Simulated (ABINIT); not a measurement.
# InTe (Fm-3m) in ABINIT: a series of runs

Aim: see how the results for InTe move with the level of theory and the settings. Levels: PBEsol, r2SCAN. Tasks: single point.

Everything below comes from runs of ABINIT 10.8.3 (patched build). Logs are shortened: lines on timing, memory, paths and dates and some standing lists are left out, and cuts for length are marked. The log counts tension as positive stress, the text compression.

## 1. The structure

Symmetry: Fm-3m, No. 225, cubic system. Conventional cell: a = 6.160 Å, b = 6.160 Å, c = 6.160 Å, α = 90.00°, β = 90.00°, γ = 90.00°. Te (site symmetry m-3m) has 6 In at 3.08 Å as nearest neighbours. Around In (site symmetry m-3m) lie 6 Te at 3.08 Å.

## 2. Single point, PBEsol

The input, run.abi:

```
# Pseudopotentials
pp_dirpath "./"
pseudos "Te.GGA_PBE-JTH.xml, In.GGA_PBE-JTH.xml"

# Structure
acell 8.231227049 8.231227049 8.231227049
rprim
     0.0000000000     0.7071067812     0.7071067812
     0.7071067812     0.0000000000     0.7071067812
     0.7071067812     0.7071067812     0.0000000000
ntypat 2
znucl 52 49
natom 2
typat 1 2
xred
     0.5000000000     0.5000000000     0.5000000000
     0.0000000000     0.0000000000     0.0000000000

# Plane-wave basis
ecut 22.0
pawecutdg 44.0

# k points
kptopt 1
ngkpt 5 5 5
nshiftk 1
shiftk 0.0 0.0 0.0

# Exchange and correlation
ixc -116133

# Bands and occupations
nband 14
occopt 3
tsmear 0.00183747

# SCF cycle
nstep 100
tolvrs 1.0e-9

# Output
iomode 3
prtwf 0
prtden 0
prteig 0
prtebands 0
```

Potentials or basis: JTH PAW PBE v2.0.

Started as:

```console
$ abinit run.abi > log 2>&1
```

run.abo:

```text
.Version 10.8.3 of ABINIT
 Symmetries : space group Fm -3 m (#225); Bravais cF (face-center cubic)
================================================================================
 Values of the parameters that define the memory need of the present run
     intxc =       0    ionmov =       0      iscf =      17    lmnmax =      18
     lnmax =       6     mgfft =      36  mpssoang =       3    mqgrid =    3001
     natom =       2  nloc_mem =       2    nspden =       1   nspinor =       1
    nsppol =       1      nsym =      48    n1xccc =       1    ntypat =       2
    occopt =       3   xclevel =       2
       mpw =        1964          nfft =       46656          nkpt =          10
 PAW method is used; the additional fine FFT grid is defined by:
   mgfftf=        50    nfftf =    125000
================================================================================
================================================================================

--------------------------------------------------------------------------------
------------- Echo of variables that govern the present computation ------------
--------------------------------------------------------------------------------
 -outvars: echo values of preprocessed input variables --------
            acell      8.2312270490E+00  8.2312270490E+00  8.2312270490E+00 Bohr
              amu      1.27600000E+02  1.14820000E+02
             ecut      2.20000000E+01 Hartree
              ixc     -116133
         kptrlatt        5    0    0      0    5    0      0    0    5
          kptrlen      4.11561352E+01
            natom           2
            nband          14
            ngfft          36      36      36
          ngfftdg          50      50      50
             nkpt          10
            nstep         100
             nsym          48
           ntypat           2
           occopt           3
        pawecutdg      4.40000000E+01 Hartree
         pawxcdev           0
           prtden           0
        prtebands           0
           prteig           0
            prtwf           0
            rprim      0.0000000000E+00  7.0710678120E-01  7.0710678120E-01
                       7.0710678120E-01  0.0000000000E+00  7.0710678120E-01
                       7.0710678120E-01  7.0710678120E-01  0.0000000000E+00
          spgroup         225
           tolvrs      1.00000000E-09
           tsmear      1.83747000E-03 Hartree
            typat      1  2
           useylm           1
           xangst      3.0799999980E+00  3.0799999980E+00  3.0799999980E+00
                       0.0000000000E+00  0.0000000000E+00  0.0000000000E+00
            xcart      5.8203564639E+00  5.8203564639E+00  5.8203564639E+00
                       0.0000000000E+00  0.0000000000E+00  0.0000000000E+00
             xred      5.0000000000E-01  5.0000000000E-01  5.0000000000E-01
                       0.0000000000E+00  0.0000000000E+00  0.0000000000E+00
            znucl       52.00000   49.00000

================================================================================
[... 123 lines left out ...]

 cartesian coordinates (angstrom) at end:
    1      3.07999999796203     3.07999999796203     3.07999999796203
    2      0.00000000000000     0.00000000000000     0.00000000000000

 cartesian forces (hartree/bohr) at end:
    1     -0.00000000000000    -0.00000000000000    -0.00000000000000
    2     -0.00000000000000    -0.00000000000000    -0.00000000000000
 frms,max,avg= 0.0000000E+00 0.0000000E+00   0.000E+00  0.000E+00  0.000E+00 h/b

 cartesian forces (eV/Angstrom) at end:
    1     -0.00000000000000    -0.00000000000000    -0.00000000000000
    2     -0.00000000000000    -0.00000000000000    -0.00000000000000
 frms,max,avg= 0.0000000E+00 0.0000000E+00   0.000E+00  0.000E+00  0.000E+00 e/A
 length scales=  8.231227049000  8.231227049000  8.231227049000 bohr
              =  4.355777769144  4.355777769144  4.355777769144 angstroms
 Fermi (or HOMO) energy (hartree) =  -0.05511   Average Vxc (hartree)=  -0.36290
 Eigenvalues (hartree) for nkpt=  10  k points:
 kpt#   1, nband= 14, wtk=  0.00800, kpt=  0.0000  0.0000  0.0000 (reduced coord)
  -0.58814   -0.58814   -0.58716   -0.58716   -0.58716   -0.51678   -0.13500   -0.11146
  -0.11146   -0.11146    0.14898    0.14903    0.14935    0.15422
      occupation numbers for kpt#   1
   2.00000    2.00000    2.00000    2.00000    2.00000    2.00000    2.00000    2.00000
   2.00000    2.00000    0.00000    0.00000    0.00000    0.00000
 prteigrs : prtvol=0 or 1, do not print more k-points.

--- !EnergyTerms
iteration_state     : {dtset: 1, }
comment             : Components of total free energy in Hartree
kinetic             :  1.64263494868838E+01
hartree             :  2.31877375171209E+01
xc                  : -1.15303202652818E+01
Ewald energy        : -4.76729845545102E+01
psp_core            :  6.54353032405895E+00
local_psp           : -6.30448749746291E+01
PAW spherical_terms :  9.69419675176911E+00
internal            : -6.63963657145885E+01
'-kT*entropy'       : -8.86588939499973E-04
total_energy        : -6.63972523035279E+01
total_energy_eV     : -1.80676127810315E+03
...

--- !EnergyTermsDC
iteration_state     : {dtset: 1, }
comment             : '"Double-counting" decomposition of free energy'
band_energy         : -8.05971499501151E+00
Ewald energy        : -4.76729845545102E+01
psp_core            :  6.54353032405895E+00
xc_dc               : -2.69774080999488E+01
PAW spherical_terms :  9.77020820786413E+00
internal            : -6.63963691175475E+01
'-kT*entropy'       : -8.86588939499973E-04
total_energy_dc     : -6.63972557064870E+01
total_energy_dc_eV  : -1.80676137070238E+03
...

--- !EnergyTermsWithPAWCore
iteration_state     : {dtset: 1, }
comment             : 'Components of total free energy, including PAW core contributions'
Total energy        : -1.26708147049147E+04
Total energy DC     : -1.26708147083177E+04
Total energy (eV)   : -3.44790432986690E+05
Total energy DC (eV): -3.44790433079289E+05
...

 Cartesian components of stress tensor (hartree/bohr^3)
  sigma(1 1)=  7.58239069E-06  sigma(3 2)=  0.00000000E+00
  sigma(2 2)=  7.58239069E-06  sigma(3 1)=  0.00000000E+00
  sigma(3 3)=  7.58239069E-06  sigma(2 1)=  0.00000000E+00

-Cartesian components of stress tensor (GPa)         [Pressure= -2.2308E-01 GPa]
- sigma(1 1)=  2.23081636E-01  sigma(3 2)=  0.00000000E+00
- sigma(2 2)=  2.23081636E-01  sigma(3 1)=  0.00000000E+00
- sigma(3 3)=  2.23081636E-01  sigma(2 1)=  0.00000000E+00

== END DATASET(S) ==============================================================
================================================================================

 -outvars: echo values of variables after computation  --------
            acell      8.2312270490E+00  8.2312270490E+00  8.2312270490E+00 Bohr
           etotal     -6.6397255706E+01
            fcart     -0.0000000000E+00 -0.0000000000E+00 -0.0000000000E+00
                      -0.0000000000E+00 -0.0000000000E+00 -0.0000000000E+00
            rprim      0.0000000000E+00  7.0710678120E-01  7.0710678120E-01
                       7.0710678120E-01  0.0000000000E+00  7.0710678120E-01
                       7.0710678120E-01  7.0710678120E-01  0.0000000000E+00
           strten      7.5823906878E-06  7.5823906878E-06  7.5823906878E-06
                       0.0000000000E+00  0.0000000000E+00  0.0000000000E+00
           xangst      3.0799999980E+00  3.0799999980E+00  3.0799999980E+00
                       0.0000000000E+00  0.0000000000E+00  0.0000000000E+00
             xred      5.0000000000E-01  5.0000000000E-01  5.0000000000E-01
                       0.0000000000E+00  0.0000000000E+00  0.0000000000E+00
 Calculation completed.
```

It took 16 s on 1 thread of Arm Neoverse V1, shared host; peak memory 0.12 GiB.

Results:

```
Free energy                                           : -1806.7614 eV
Pressure                                              : -0.2 GPa
Band gap on the k mesh                                : none (metal or under the smearing width)
Valence electrons inside the program's atomic spheres : Te 3.12; In 11.10
```

Levels at points of the mesh, in eV from the Fermi level:
```tsv
k point	band 5	band 6	band 7	band 8	band 9	band 10	band 11	band 12	band 13	band 14
(0.00, 0.00, 0.00)	-14.48	-12.56	-2.17	-1.53	-1.53	-1.53	5.55	5.55	5.56	5.70
```

Caveat: the PAW data sets were made with another functional, which shifts forces and pressure a little. The run has no spin-orbit coupling, so splittings on Te are missing.

## 3. Single point, r2SCAN

The input, run.abi:

```
pp_dirpath "./"
pseudos "Te.GGA_PBE-JTH.xml, In.GGA_PBE-JTH.xml"

acell 3*1.0
rprim
     0.0000000000     5.8203564638     5.8203564638
     5.8203564638     0.0000000000     5.8203564638
     5.8203564638     5.8203564638     0.0000000000
ntypat 2
znucl 52 49
natom 2
typat 1 2
xred
     0.5000000000     0.5000000000     0.5000000000
     0.0000000000     0.0000000000     0.0000000000

ecut 26.0
pawecutdg 48.0

kptopt 1
ngkpt 10 10 10
nshiftk 1
shiftk 0.0 0.0 0.0

ixc -497498
usekden 1
pawxcdev 0

nband 14
occopt 3
tsmear 0.00183747

nstep 100
tolvrs 1.0e-7

iomode 3
prtwf 0
prteig 0
prtebands 0
enunit 1
prtden 1
prtvha 1
prtvclmb 1
prtpot 1
```

Potentials or basis: JTH PAW PBE v2.0.

Started as:

```console
$ abinit run.abi > log 2>&1
```

run.abo:

```text
.Version 10.8.3 of ABINIT
 Symmetries : space group Fm -3 m (#225); Bravais cF (face-center cubic)
================================================================================
 Values of the parameters that define the memory need of the present run
     intxc =       0    ionmov =       0      iscf =      17    lmnmax =      18
     lnmax =       6     mgfft =      40  mpssoang =       3    mqgrid =    3001
     natom =       2  nloc_mem =       2    nspden =       1   nspinor =       1
    nsppol =       1      nsym =      48    n1xccc =       1    ntypat =       2
    occopt =       3   xclevel =       2
       mpw =        2533          nfft =       64000          nkpt =          47
 PAW method is used; the additional fine FFT grid is defined by:
   mgfftf=        54    nfftf =    157464
================================================================================
================================================================================

--------------------------------------------------------------------------------
------------- Echo of variables that govern the present computation ------------
--------------------------------------------------------------------------------
 -outvars: echo values of preprocessed input variables --------
            acell      1.0000000000E+00  1.0000000000E+00  1.0000000000E+00 Bohr
              amu      1.27600000E+02  1.14820000E+02
             ecut      2.60000000E+01 Hartree
           enunit           1
              ixc     -497498
         kptrlatt       10    0    0      0   10    0      0    0   10
          kptrlen      8.23122705E+01
            natom           2
[... 213 lines left out ...]
internal            : -2.45975698771819E+01
'-kT*entropy'       : -1.24396675455579E-04
total_energy_dc     : -2.45976942738574E+01
total_energy_dc_eV  : -6.69337359646489E+02
...

--- !EnergyTermsWithPAWCore
iteration_state     : {dtset: 1, }
comment             : 'Components of total free energy, including PAW core contributions'
Total energy        : -1.26774149602229E+04
Total energy DC     : -1.26774148309633E+04
Total energy (eV)   : -3.44970035083202E+05
Total energy DC (eV): -3.44970031565872E+05
...

 Cartesian components of stress tensor (hartree/bohr^3)
  sigma(1 1)= -4.76505084E-05  sigma(3 2)=  0.00000000E+00
  sigma(2 2)= -4.76505084E-05  sigma(3 1)=  0.00000000E+00
  sigma(3 3)= -4.76505084E-05  sigma(2 1)=  0.00000000E+00

-Cartesian components of stress tensor (GPa)         [Pressure=  1.4019E+00 GPa]
- sigma(1 1)= -1.40192636E+00  sigma(3 2)=  0.00000000E+00
- sigma(2 2)= -1.40192636E+00  sigma(3 1)=  0.00000000E+00
- sigma(3 3)= -1.40192636E+00  sigma(2 1)=  0.00000000E+00

== END DATASET(S) ==============================================================
================================================================================

 -outvars: echo values of variables after computation  --------
            acell      1.0000000000E+00  1.0000000000E+00  1.0000000000E+00 Bohr
           etotal     -2.4597694274E+01
            fcart     -0.0000000000E+00 -0.0000000000E+00 -0.0000000000E+00
                      -0.0000000000E+00 -0.0000000000E+00 -0.0000000000E+00
            rprim      0.0000000000E+00  5.8203564638E+00  5.8203564638E+00
                       5.8203564638E+00  0.0000000000E+00  5.8203564638E+00
                       5.8203564638E+00  5.8203564638E+00  0.0000000000E+00
           strten     -4.7650508402E-05 -4.7650508402E-05 -4.7650508402E-05
                       0.0000000000E+00  0.0000000000E+00  0.0000000000E+00
           xangst      3.0799999979E+00  3.0799999979E+00  3.0799999979E+00
                       0.0000000000E+00  0.0000000000E+00  0.0000000000E+00
             xred      5.0000000000E-01  5.0000000000E-01  5.0000000000E-01
                       0.0000000000E+00  0.0000000000E+00  0.0000000000E+00
 Calculation completed.
```

It took 3 min on 1 thread of Arm Neoverse V1, shared host; peak memory 0.22 GiB.

What came out:

* Free energy: -669.3374 eV
* Pressure: 1.4 GPa
* Band gap on the k mesh: none (metal or under the smearing width)
* Valence electrons inside the program's atomic spheres: Te 3.15; In 11.07

Caveat: totals of a meta-GGA on PAW files have another zero than those of a GGA; the PAW data sets were made with another functional, which shifts forces and pressure a little. Spin-orbit coupling is left out, which matters for the levels of Te.
